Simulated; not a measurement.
Crystal: YN.

```
Y N
1.0
     0.00000    2.64799    2.64799
     2.64799    0.00000    2.64799
     2.64799    2.64799    0.00000
Y N
1 1
Direct
  0.00000 0.00000 0.00000
  0.25000 0.25000 0.25000
```

The cell comes from a database or a generator and needn't be the stable form of this composition.

Base run:

| Quantity | Value |
| --- | --- |
| Program | unnamed code |
| Functional | LDA |
| Potentials or basis | built-in PAW |
| Cutoff | 420 eV (not typed: the program's choice for these potentials) |
| k mesh | 9 × 9 × 9 |
| Occupations | fermi-dirac, width 0.05 eV |
| Spin | no spin polarisation |

Its results: band gap on the k mesh 2.01 eV, indirect (least direct gap 2.22 eV); pressure -7.1 GPa.

Q: After a change of settings the same cell gave: band gap on the k mesh 2.00 eV, indirect (least direct gap 2.25 eV); pressure -4.4 GPa. Which change was it?
A. functional from LDA to PBE
B. functional from LDA to PBEsol
C. functional from LDA to r2SCAN; cutoff from 420 eV (not typed: the program's choice for these potentials) to 500 eV (not typed: the program's choice for these potentials)

A: B.

PBEsol binds less tightly than LDA, so the same cell stands under more pressure.

Caveats: the k mesh misses the band edges, so the gap on the mesh is wider than the one along the path; the PAW data sets come from PBE, with cores solved anew for the run's functional, which leaves a small shift of forces and pressure.

Wall time of the runs with 2 atoms in the input: PBE band structure, 2.6 s; PBEsol band structure, 2.7 s; LDA band structure, 3.5 s; r2SCAN band structure, 5.2 s. They ran on 2 threads of Arm Neoverse V1. Launch command: `dft run input.yaml --threads 2 --pin off --max-ram 5632MiB --backend cpu --events-out ev --progress --plain --runs-dir out`. Each time covers all that its run computed. The hosts were shared, so the times are rough. The program was a development build.
